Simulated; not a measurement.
Two inputs for ZrO2 with indium replacing Zr

Cell: a supercell of ZrO2 (fluorite type, Fm-3m) built from a structure deposited in the COD, with the ions relaxed around the defect (PBE).

```
In Zr O
1.0
     0.00000    5.07000    5.07000
     5.07000    0.00000    5.07000
     5.07000    5.07000    0.00000
In Zr O
1 7 16
Direct
  0.00000 0.00000 0.00079
  0.00000 0.00000 0.50073
  0.00003 0.49999 0.00071
  0.99997 0.50001 0.50073
  0.49999 0.00003 0.00071
  0.50001 0.99997 0.50073
  0.50000 0.50000 0.00068
  0.50000 0.50000 0.50064
  0.12801 0.12801 0.12871
  0.12800 0.12800 0.61669
  0.12800 0.61598 0.12870
  0.12782 0.62406 0.62473
  0.61598 0.12800 0.12870
  0.62406 0.12782 0.62473
  0.62405 0.62405 0.12851
  0.62407 0.62407 0.62474
  0.37595 0.37595 0.37662
  0.37593 0.37593 0.87287
  0.37594 0.87218 0.37661
  0.38402 0.87200 0.87269
  0.87218 0.37594 0.37661
  0.87200 0.38402 0.87269
  0.87199 0.87199 0.38472
  0.87200 0.87200 0.87269
```

Sites (sets of like atoms) are named by element and the number of their first atom in this list.

Reference run. Method: Kohn–Sham DFT, PBE, plane waves and PAW, scalar-relativistic, collinear spin, 420 eV cutoff, Γ-centred 3×3×3 k-points, Fermi–Dirac smearing 0.01 eV. Start moments as typed (μB): 1 on each In, none on the rest.

Problem. The input is changed as follows: `basis.ecutrho_ratio`: not typed → 6. What happens to V_zz (10²¹ V/m²) and η?

Solution. 

| site | atom | V_zz reference | η reference | V_zz changed | η changed |
| --- | --- | --- | --- | --- | --- |
| In | 1 | <0.005 | – | <0.005 | – |
| Zr2 | 2 | 2.24 | 0.46 | 2.25 | 0.46 |
| O9 | 9 | 1.16 | 0.00 | 1.17 | 0.00 |
| O10 | 10 | 1.16 | 0.00 | 1.16 | 0.00 |
| O12 | 12 | -0.11 | 0.01 | -0.11 | 0.01 |
| O15 | 15 | -0.11 | 0.00 | -0.11 | 0.00 |

No V_zz moves by more than 0.01. Other sites with |V_zz| of 0.02 or less aren't listed.

On the reference run: The defect repeats with the cell of 24 atoms, so it feels its images: sites between two images don't show the values beside a lone defect, and zeros or small values of η there can come from the images' arrangement. The centre was started off its lattice site, so that it could distort. This high-symmetry form of ZrO2 is unstable when cold, to shifts of the oxygen columns, towards the tetragonal form. The symmetry of the cell holds that distortion back, wholly or in part, and it would change the field gradients, the more the larger the distortion. The defect cell has no gap above 0.1 eV on its mesh, so the values can hang on the smearing and the k-mesh. Without spin–orbit coupling (the program notes it for In and Zr) the gradients can shift by some per cent, and by up to a factor of two, as the program warns. The cell keeps the host's lattice, where the PBE pressure is 10 GPa. The start moments die out, and the run ends without spin.

Of two timed runs behind this (inputs of 24 atoms), the shorter took 82 s of wall time and the longer 4.2 min, on one thread of Intel Xeon Platinum 8488C (Sapphire Rapids). Launch command: `dft run input.yaml --threads 1 --pin off --max-ram 3072MiB --backend cpu --events-out ev --progress --plain --runs-dir out`. The machines were shared with other jobs. The program was a development build.
